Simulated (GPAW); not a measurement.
TiAs: relaxation of cell and atoms with PBEsol

Crystal: TiAs.

```
CELL_PARAMETERS angstrom
3.68019 0.00000 0.00000
-1.84009 3.18714 0.00000
0.00000 0.00000 6.02367
ATOMIC_POSITIONS crystal
As 0.33333 0.66667 0.25000
As 0.66667 0.33333 0.75000
Ti 0.00000 0.00000 0.00000
Ti 0.00000 0.00000 0.50000
```

The cell is a database's computed one.

| Property | Result |
| --- | --- |
| Program | GPAW 26.7.0 |
| Task | relaxation of cell and atoms |
| Functional | PBEsol |
| Potentials or basis | PAW data sets generated in the run's folder for this functional |
| Cutoff | 600 eV |
| Basis | pw |
| k mesh | 6 × 6 × 3 |
| Occupations | fermi-dirac, width 0.05 eV |
| Spin | no spin polarisation |
| Target pressure | 10 GPa |
| Maxiter | 150 |
| Optimizer | BFGS |
| Fmax | 0.02 eV/Å |
| Max steps | 60 |
| Target pressure | 10 GPa |
| Convergence | density=1e-05 forces=0.0001 |

- Relaxed volume: 16.03 Å³/atom
- Relaxed cell: a = 3.522 Å, b = 3.522 Å, c = 5.968 Å, α = 90.00°, β = 90.00°, γ = 120.00°
- Space group after relaxing (to 0.05 Å): P6_3/mmc (No. 194)
- Energy change on relaxing (the enthalpy is what falls): +31.5 meV/atom
- Ionic steps: 7
- Pressure after relaxing: 9.8 GPa
- Band gap on the k mesh: none (metal or under the smearing width)

The path:
```csv
step,energy change (eV),largest force (eV/Å),pressure (GPa),volume (Å³)
1,0.0000,0.0000,-3.47,70.65
2,-0.0146,0.0000,-1.56,69.54
3,0.1614,0.0000,11.41,63.77
4,0.1234,0.0000,9.92,64.31
5,0.1217,0.0000,9.85,64.32
6,0.1159,0.0000,9.47,64.26
7,0.1260,0.0000,9.84,64.11
```

Final structure:
```
As Ti
1.0
     3.52204    0.00000    0.00000
    -1.76102    3.05017    0.00000
     0.00000    0.00000    5.96756
As Ti
2 2
Direct
  0.33333 0.66667 0.25000
  0.66667 0.33333 0.75000
  0.00000 0.00000 0.00000
  0.00000 0.00000 0.50000
```

Levels at points of the mesh, in eV from the Fermi level:
```csv
k point,band 15,band 16,band 17,band 18,band 19,band 20
"(0.00, 0.00, 0.00)",-0.15,-0.15,-0.05,-0.05,0.80,1.28
"(0.50, 0.50, 0.00)",-3.03,-1.71,-1.19,0.44,1.22,1.39
```

Wall time 4.7 min on 1 thread of Arm Neoverse N1, with other jobs on the host, peak memory 0.27 GiB.

Caveat: the real-space grid changes only in steps as the cell moves.
